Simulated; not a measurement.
## Ta2N under changes of volume

One of the cells (13.622 Å³/atom); the others are scaled copies at fixed shape and fractional positions:

```
CELL_PARAMETERS angstrom
3.11286 0.00000 0.00000
-1.55643 2.69582 0.00000
0.00000 0.00000 4.86984
ATOMIC_POSITIONS crystal
Ta 0.33333 0.66667 0.25471
Ta 0.66667 0.33333 0.74529
N 0.00000 0.00000 0.00000
```

The cell comes from a database or a generator and needn't be the stable form of this composition.

```yaml
Program: an electronic-structure code
Functional: r2SCAN
Potentials_or_basis: all-electron LAPW, scalar-relativistic
Cutoff: 337 eV (chosen from the basis error)
Basis_error_allowed: 0.002 eV/atom
k_mesh: 10 × 10 × 6
Occupations: fermi-dirac, width 0.05 eV
Spin: no spin polarisation
```

```csv
volume (Å³/atom),energy over the lowest point (meV/atom),pressure (GPa),largest force (eV/Å)
12.805,24.13,14.2,0.485
13.077,6.29,7.0,0.346
13.350,0.00,0.6,0.220
13.622,4.10,-5.2,0.105
13.895,17.52,-10.4,0.000
14.167,39.34,-15.1,0.097
14.439,?,?,?
```

Problem. What does the run at 14.439 Å³/atom give?

Solution. Energy over the lowest point 68.69 meV/atom; pressure -19.3 GPa; largest force 0.185 eV/Å.

Worked out: A Birch-Murnaghan fit of order 3 (a polynomial in V^(-2/3)) to the other rows has its minimum at 13.37 Å³/atom with B0 = V·E''(V) = 297 GPa and B' = 4.2 at fixed shape and positions, which overstates the stiffness. It gives 68.65 meV/atom at 14.439 Å³/atom, against the run's 68.69, and -dE/dV = -19.3 GPa, against -19.3.

Energies are extrapolated to zero smearing.

Time and hardware: 7 timed runs behind this (r2SCAN single point; inputs of 3 atoms) took 34 to 36 s of wall time each (median 36 s), on 2 threads of Arm Neoverse V1. Launch command: `dft run input.yaml --threads 2 --pin off --max-ram 6144MiB --backend cpu --events-out ev --progress --plain --runs-dir out`. The hosts were shared with other jobs. The program was a development build.
